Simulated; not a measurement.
# LiO (P4/mmm): reference runs

Aim: a first look at LiO with PBE, on the cell as given and on a disturbed one.

Program: an electronic-structure code. These are calculated values, not measurements. Logs are shortened: lines on timing, memory, paths and dates and some standing lists are left out, and cuts for length are marked.

### Step 1. The crystal as given

It takes space group P4/mmm (No. 123, tetragonal). The conventional cell has a = 2.672 Å, b = 2.672 Å, c = 2.132 Å, α = 90.00°, β = 90.00°, γ = 90.00°. O (site symmetry 4/mmm) is surrounded by 2 O at 2.13 Å and 8 Li at 2.17 Å. Li (site symmetry 4/mmm) has 2 Li at 2.13 Å and 8 O at 2.17 Å as nearest neighbours.

The cell comes from a database or a generator and needn't be the stable form of this composition.

### Step 2. Single point, PBE

Input file input.yaml:

```yaml
crystal:
  lattice:
    - [2.671606, 0.0, 0.0]
    - [0.0, 2.671606, 0.0]
    - [0.0, 0.0, 2.131882]
  atoms:
    - { symbol: O, position: [0.5, 0.5, 0.5] }
    - { symbol: Li, position: [0.0, 0.0, 0.0] }
kpoints:
  mp_grid: { grid: [10, 10, 12] }
scf:
  occupations: { method: fermi_dirac, width: 0.05 }
hamiltonian:
  xc: pbe
  pseudopotentials: { kind: all_electron, lapw: { basis_error: 0.001 } }
output:
  forces: true
  stress: true
  eigenvalues: true
  populations: true
```

Potentials or basis: all-electron LAPW, scalar-relativistic.

Command:

```bash
$ dft run input.yaml --threads 1 --pin off --max-ram 3072MiB --backend cpu --events-out ev --progress --plain --runs-dir out
```

Log:

```text
Warning: RAYON_NUM_THREADS=1 ignored (pool sized by the plan → 1); use --threads N
O: projections on atomic orbitals take those of the free atom 1s2 2s2 2p4, of charge +0.00 (hamiltonian.pseudopotentials.projection_atoms)
Li: projections on atomic orbitals take those of the free atom 1s2 2s1, of charge +0.00 (hamiltonian.pseudopotentials.projection_atoms)
LAPW: plane waves up to 8.881 Å⁻¹, error target 1.0e-3 eV per atom; small_component_spin mean_spin; Li in spheres of 1.066 Å, 3 of its electrons in bands, Dirac shells []; O in spheres of 1.066 Å, 6 of its electrons in bands, Dirac shells [] (how accurate: hamiltonian.pseudopotentials.lapw.basis_error, Limitations)
Engine: dft, x86_64-unknown-linux-gnu
Pseudopotentials: kind: all_electron
Pseudopotential: O, LAPW, valence charge 6, lapw/all_electron/scalar/gaussian/O, Koelling and Harmon's equation, gaussian nucleus
Pseudopotential: Li, LAPW, valence charge 3, lapw/all_electron/scalar/gaussian/Li, Koelling and Harmon's equation, gaussian nucleus
Functional definition: PBE
  parameter kappa = 0.804
  parameter beta = 0.06672455060314922
  exchange = pbe_x(kappa = kappa, mu = beta*pi^2/3)
  correlation = pbe_c(beta = beta)
Crystal: 2 atoms, lattice volume = 15.216 Å³
Basis set: ecut = 300.51857084799957 eV, 163 PW (Γ), exchange–correlation at level 2
Bands: 9, of which v1, the nominal top of the filled ones, is band 5 counted from 1 (4 counted from 0)
Symmetry: 16 space group operations
Space group: P4/mmm (ITA 123), of the structure as read, at distance tolerance 2.5e-5 Å
k-points: 147 of 1200
Non-local potential: O, projectors of the file, none
Non-local potential: Li, projectors of the file, none
Initial density: superposition of atomic densities (chi_scale 0.1, normalization cell, long waves kept (reshape's long-wave potential 0.00 eV rms))
Initial wavefunctions: plane waves of lowest kinetic energy (no species holds an atomic orbital)
Functional: x = pbe(κ = 0.804, μ = 0.2195149727645171), c = pbe(β = 0.06672455060314922)
iter 1 solved again at ethr=3.60e-3 eV; its pass at ethr=1.00e-1 eV (dr2=3.24e-1 eV) is discarded
SCF iter   1: F=—  HF=-2252.909307 eV  |F-HF|=—  |Δ(HF+E_count)|=         —  Δρ=4.93e-2  dr2=3.23e-1  ethr=3.60e-3  ⟨swp⟩=2.1  Hψ=9715  notcnv=0
preconditioner: auto → none  [metal: Δε(μ)=0.021 eV  Ē_g=20.778 eV  σ=0.050 eV  W_gap=0.10  n_scr=4 (ndim 8)  ℏωp=25.2 eV  f_vac=0.000  D(μ)=0.74/eV (n_scr^D=6)  sad-step TF]
SCF iter   2: F=—  HF=-2252.633418 eV  |F-HF|=—  |Δ(HF+E_count)|=   2.76e-1  Δρ=2.14e-2  dr2=6.71e-2  ethr=3.59e-3  ⟨swp⟩=2.0  Hψ=3973  notcnv=0  defer=2
SCF iter   3: F=—  HF=-2252.620102 eV  |F-HF|=—  |Δ(HF+E_count)|=   1.33e-2  Δρ=8.47e-3  dr2=1.29e-2  ethr=7.46e-4  ⟨swp⟩=2.0  Hψ=3924  notcnv=0
iter 4 solved again at ethr=1.54e-6 eV; its pass at ethr=1.44e-4 eV (dr2=1.39e-4 eV) is discarded
SCF iter   4: F=—  HF=-2252.622002 eV  |F-HF|=—  |Δ(HF+E_count)|=         —  Δρ=1.05e-3  dr2=1.39e-4  ethr=1.54e-6  ⟨swp⟩=2.0  Hψ=6525  notcnv=0
the basis was enlarged: its passes take 219.9 KiB over the memory plan, 1 of 1 planned eigensolver slots
SCF iter   5: F=—  HF=-2252.622160 eV  |F-HF|=—  |Δ(HF+E_count)|=   1.58e-4  Δρ=1.88e-4  dr2=3.70e-6  ethr=1.54e-6  ⟨swp⟩=2.9  Hψ=3563  notcnv=0
SCF iter   6: F=—  HF=-2252.622170 eV  |F-HF|=—  |Δ(HF+E_count)|=   9.86e-6  Δρ=3.27e-5  dr2=1.08e-7  ethr=4.11e-8  ⟨swp⟩=2.9  Hψ=3582  notcnv=0
SCF iter   7: F=-2252.622170 eV  HF=-2252.622170 eV  |F-HF|=5.52e-9  |Δ(HF+E_count)|=   1.29e-7  Δρ=4.29e-6  dr2=2.34e-9  ethr=1.20e-9  ⟨swp⟩=2.2  Hψ=3361  notcnv=0
SCF 1 converged in 7 iterations: F = -2252.622170 eV  dr2 = 2.34e-9
SCF converged after 7 iterations
Free energy (F): -2252.622170 eV
Harris-Foulkes:  -2252.622170 eV  (|F-HF|=5.52e-9)
Internal energy: -2252.612918 eV  (E = F + TS)
E sigma→0 (E₀):  -2252.617544 eV
Entropy (-TS):   -0.009251 eV (-4.626 meV/atom)
Fermi energy:    4.429820 eV
--- Per-component energies (eV) ---
  E_band       = -92.859369
  E_kinetic    = 2247.163925
  E_xc         = -283.042321
  E_electrostatic = -4216.734522  (all electrons and nuclei)
  E_smearing   = -0.009251  (= −TS)
  E_closure    = 0.000000  (closes the sum)
  E_atoms      = -2243.688132  (free atoms, spherical and without spin; not in F)
  Σ components = -2252.622170   (vs F -2252.622170, Δ=0.00e0)
  Basis errors (estimates in eV, not in F): energy 1.6e-4 per atom: plane waves 1.3e-4 (6.6e-5 summed), levels above the bands 4.0e-166, relativity 1.2e-7, radial functions 3.7e-5, core shells 1.5e-6; eigenvalues (radial functions only) 2.4e-4; not estimated: angular momenta, meshes, grids; target (lapw.basis_error) 1.0e-3; muffin-tin radii Li 1.066 Å, O 1.066 Å
--- Forces (eV/Å), atoms counted from 1 ---
  atom   1  O      0.00000000     0.00000000     0.00000000
  atom   2  Li    -0.00000000    -0.00000000     0.00000000
  max |Σ_I F_I| component: 1.23e-32 eV/Å
--- Stress (GPa, compression-positive) ---
        0.240370       0.000000       0.000000
        0.000000       0.240370       0.000000
        0.000000       0.000000      -5.035911
  P = ⅓ Tr σ = -1.5184 GPa (-15.184 kbar)
--- Band table (eV; the first three rows and the last of 147) ---
  k-point 0: bands = ["-39.3853", "-13.9242", "3.1062", "3.1062", "6.2642", "12.9267", "19.2010", "23.3647", "23.3647"]
  k-point 1: bands = ["-39.3713", "-13.8034", "3.1982", "3.1982", "5.6997", "12.9957", "19.4294", "23.3964", "23.3964"]
  k-point 2: bands = ["-39.3330", "-13.4541", "3.4575", "3.4575", "4.2722", "13.1127", "20.1141", "23.4555", "23.4555"]
  k-point 146: bands = ["-39.1251", "-10.2915", "0.2558", "2.6423", "2.6423", "13.4187", "14.8786", "14.8786", "28.5081"]
--- Löwdin populations: 2 sites ---
  site symbol       q [e]
     0      O      8.6918
     1     Li      2.2460
  spilling = 0.005654 (of n_electrons = 11.000000)
```

Wall time 4.4 s (1 thread of AMD EPYC 9R45 (Zen 5), shared host); peak memory 0.34 GiB.

What came out:

* Free energy: -2252.6222 eV
* Pressure: -1.5 GPa
* Band gap on the k mesh: none (metal or under the smearing width)
* Loewdin charges: O -0.69; Li +0.75 e

Levels at points of the mesh, in eV from the Fermi level:
| k point | band 1 | band 2 | band 3 | band 4 | band 5 | band 6 | band 7 | band 8 |
| --- | --- | --- | --- | --- | --- | --- | --- | --- |
| (0.00, 0.00, 0.00) | -43.82 | -18.35 | -1.32 | -1.32 | 1.83 | 8.50 | 14.77 | 18.93 |
| (0.00, 0.00, -0.50) | -43.60 | -15.97 | -5.38 | 0.24 | 0.24 | 8.58 | 16.62 | 18.54 |
| (0.00, -0.50, 0.00) | -43.78 | -17.82 | -4.62 | -0.72 | 2.05 | 9.42 | 14.32 | 15.86 |
| (0.00, -0.50, -0.50) | -43.58 | -15.27 | -5.05 | -2.94 | 0.55 | 12.43 | 12.78 | 15.31 |
| (-0.50, -0.50, 0.00) | -43.74 | -17.03 | -4.54 | -4.54 | 2.21 | 11.35 | 14.30 | 14.30 |
| (-0.50, -0.50, -0.50) | -43.55 | -14.72 | -4.17 | -1.79 | -1.79 | 8.99 | 10.45 | 10.45 |

Caveat: an odd number of electrons without spin polarisation forces a metal; a magnetic or distorted state may lie lower.

### Step 3. Single point, PBE (atoms moved at random, drawn with an rms of 0.05 Å)

Edit input.yaml of step 2 so:

```diff
@@ -6,4 +6,4 @@
   atoms:
-    - { symbol: O, position: [0.5, 0.5, 0.5] }
-    - { symbol: Li, position: [0.0, 0.0, 0.0] }
+    - { symbol: O, position: [0.502576, 0.487004, 0.494233] }
+    - { symbol: Li, position: [0.01446, 0.016386, -0.017977] }
 kpoints:
```

Potentials or basis: all-electron LAPW, scalar-relativistic.

Command:

```bash
$ dft run input.yaml --threads 1 --pin off --max-ram 3072MiB --backend cpu --events-out ev --progress --plain --runs-dir out
```

Log:

```text
Warning: RAYON_NUM_THREADS=1 ignored (pool sized by the plan → 1); use --threads N
O: projections on atomic orbitals take those of the free atom 1s2 2s2 2p4, of charge +0.00 (hamiltonian.pseudopotentials.projection_atoms)
Li: projections on atomic orbitals take those of the free atom 1s2 2s1, of charge +0.00 (hamiltonian.pseudopotentials.projection_atoms)
LAPW: plane waves up to 8.881 Å⁻¹, error target 1.0e-3 eV per atom; small_component_spin mean_spin; Li in spheres of 1.023 Å, 3 of its electrons in bands, Dirac shells []; O in spheres of 1.066 Å, 6 of its electrons in bands, Dirac shells [] (how accurate: hamiltonian.pseudopotentials.lapw.basis_error, Limitations)
[... 8 set-up lines as earlier in the session ...]
[... 39 lines left out ...]
  Σ components = -2252.616759   (vs F -2252.616759, Δ=0.00e0)
  Basis errors (estimates in eV, not in F): energy 1.8e-4 per atom: plane waves 1.3e-4 (7.1e-5 summed), levels above the bands 3.7e-169, relativity 1.2e-7, radial functions 4.6e-5, core shells 1.5e-6; eigenvalues (radial functions only) 2.2e-4; not estimated: angular momenta, meshes, grids; target (lapw.basis_error) 1.0e-3; muffin-tin radii Li 1.023 Å, O 1.066 Å
--- Forces (eV/Å), atoms counted from 1 ---
  atom   1  O      0.04795470     0.11142688    -0.02508146
  atom   2  Li    -0.04795551    -0.11142936     0.02508076
  max |Σ_I F_I| component: 2.48e-6 eV/Å
--- Stress (GPa, compression-positive) ---
        0.725938       0.304997      -0.058660
        0.304997       0.565034      -0.139720
       -0.058660      -0.139720      -4.867412
  P = ⅓ Tr σ = -1.1921 GPa (-11.921 kbar)
--- Band table (eV; the first three rows and the last of 604) ---
  k-point 0: bands = ["-39.3774", "-13.9289", "3.0945", "3.1099", "6.2543", "12.8900", "19.1209", "23.4154", "23.5341"]
  k-point 1: bands = ["-39.3634", "-13.8084", "3.1865", "3.2015", "5.6902", "12.9601", "19.3476", "23.4467", "23.5704"]
  k-point 2: bands = ["-39.3249", "-13.4596", "3.4456", "3.4588", "4.2642", "13.0826", "20.0260", "23.4953", "23.5960"]
  k-point 603: bands = ["-39.1165", "-10.3013", "0.2394", "2.6207", "2.6389", "13.4577", "14.8875", "14.9165", "28.4770"]
--- Löwdin populations: 2 sites ---
  site symbol       q [e]
     0      O      8.6922
     1     Li      2.2456
  spilling = 0.005657 (of n_electrons = 11.000000)
```

It took 22 s on 1 thread of AMD EPYC 9R45 (Zen 5), shared host; peak memory 0.57 GiB.

Results:

| Property | Result |
| --- | --- |
| Free energy | -2252.6168 eV |
| Pressure | -1.2 GPa |
| Largest force | 0.124 eV/Å |
| Band gap on the k mesh | none (metal or under the smearing width) |
| Loewdin charges | O -0.69; Li +0.75 e |

Forces on the atoms (eV/Å):
```
O    0.048  0.111 -0.025
Li  -0.048 -0.111  0.025
```

Stress tensor (GPa, compression positive):
```
 0.73  0.30 -0.06
 0.30  0.57 -0.14
-0.06 -0.14 -4.87
```

Caveat: an odd number of electrons without spin polarisation forces a metal; a magnetic or distorted state may lie lower.
